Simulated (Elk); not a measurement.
An Elk run on Ti with settings drawn from a wide range, so not all are converged; totals and levels move with the basis, and no second program has checked them. All numbers below come from Elk 11.2.3 with local patches, DFT, PBE, all-electron APW+lo, Dirac cores, scalar-relativistic bands. Elk's input is in atomic units.

Command: `OMP_NUM_THREADS=1 elk` The run took 120 s on 1 thread of Arm Neoverse V2, on a shared host, peak memory 0.11 GiB.

```
tasks
  0
  110
  115
  195
  33
  43
  53

xctype
  20

rgkmax
  9

gmaxvr
  14

lmaxapw
  12

lmaxo
  8

lmaxi
  3

nrmtscf
  1.5

nempty
  8

epspot
  1e-07

epsengy
  0.0001

maxscl
  100

swidth
  0.004

stype
  0

lradstp
  2

mixtype
  3

hmaxvr
  6

tforce
  .true.

sppath
  './'

avec
  5.53727689958 0.00000000000 0.00000000000
  -2.76863844979 4.79542246290 0.00000000000
  0.00000000000 0.00000000000 8.78456131865

atoms
  1
  'Ti.in'
  2
  0.333333333300 0.666666666700 0.250000000000   0.000 0.000 0.000
  0.666666666700 0.333333333300 0.750000000000   0.000 0.000 0.000

ngridk
  13 13 7

plot3d
  0 0 0
  1 0 0
  0 1 0
  0 0 1
  15 15 24
```

Muffin-tin radii in the species files: Ti 1.92 bohr.

The cell comes from COD entry 9016190, which wasn't checked; take it as a given geometry. The listed cell was then made from it by scaling, straining or moving an atom.

Question: What does the run give?

Answer: It converged; total energy -1707.6368 Ha, charge error 0.0000 e; sphere charges Ti1 19.33, Ti2 19.33 e; gap none; Ti1 core levels 1s 4862.2, 2s 531.0, 2p1/2 442.2, 2p3/2 436.4 eV below the Fermi level; 15 SCF iterations.
